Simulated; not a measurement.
The cell is KNaCl2 (R-3m) from a database structure; cell and atoms were relaxed with r2SCAN. It is trigonal, R-3m (No. 166); a = 4.187 Å, c = 20.833 Å in the conventional setting, 26.35 Å³ an atom. K has 6 Cl at 3.09 Å; Na has 6 Cl at 2.87 Å; Cl has 3 Na at 2.87 Å and 3 K at 3.09 Å.

The questions ask for values computed with a PAW code on this geometry. Calculated for a static, non-magnetic cell.

Problem. Is there a gap with PBE, and of what kind?

Solution. The PBE gap is direct at Γ: 5.10 eV.

Problem. What does LDA give for the gap (8×8×8 mesh)?

Solution. With LDA the gap is 4.67 eV and direct, at Γ. The gap differs by -0.43 eV from PBE's.

Problem. How does the gap change from PBE to r2SCAN (8×8×8)?

Solution. r2SCAN gives a direct gap of 5.79 eV at Γ. The gap differs by +0.69 eV from PBE's.

Problem. Estimate the gap with HSE06 on 6×6×6.

Solution. With HSE06 the gap is 6.44 eV and direct, at Γ. The gap differs by +1.34 eV from PBE's.

Problem. What does G0W0@PBE with 314 empty bands, a screening cutoff of 120 eV and a 4×4×4 mesh give?

Solution. 7.75 eV (the shift on the mesh added to PBE's least gap). Over the mesh points the PBE gap of 5.10 eV becomes a quasiparticle gap of 7.75 eV (direct at Γ), a change of +2.65 eV. Renormalisation factors Z lie between 0.80 and 0.86. No extrapolation in bands, cutoff or mesh was made for G0W0.

Problem. What are ε∞ and the Born charges with r2SCAN?

Solution. The clamped-ion dielectric constant comes out as 2.34 along x and y, 2.35 along z. Born charges, averaged over directions: K +1.11, Na +1.10, Cl -1.10 e.

Problem. Relaxed again with PBEsol, is the cell stable at the zone centre, and where do its optical modes lie?

Solution. The zone-centre optical frequencies run from 111 to 185 cm⁻¹, none imaginary (the rest of the zone wasn't tested). With the long-range field the highest mode reaches 230 cm⁻¹.

Run times: 10 timed runs behind this took 3.4 s to 10 min of wall time each (median 18 s), on 2 threads of Arm Neoverse V2. Among them: LDA single point (4 atoms), 3.4 s; PBE band structure (4 atoms), 4.4 s; PBE relaxation (4 atoms), 8.9 s; r2SCAN single point (4 atoms), 12 s; PBEsol phonon run, 1.8 min; HSE06 single point (4 atoms), 10 min. Launch command: `dft run input.yaml --threads 2 --pin off --max-ram 2211MiB --backend cpu --events-out ev --progress --plain --runs-dir out`. Each time covers all that its run computed. The hosts were shared with other jobs. The program was a development build.
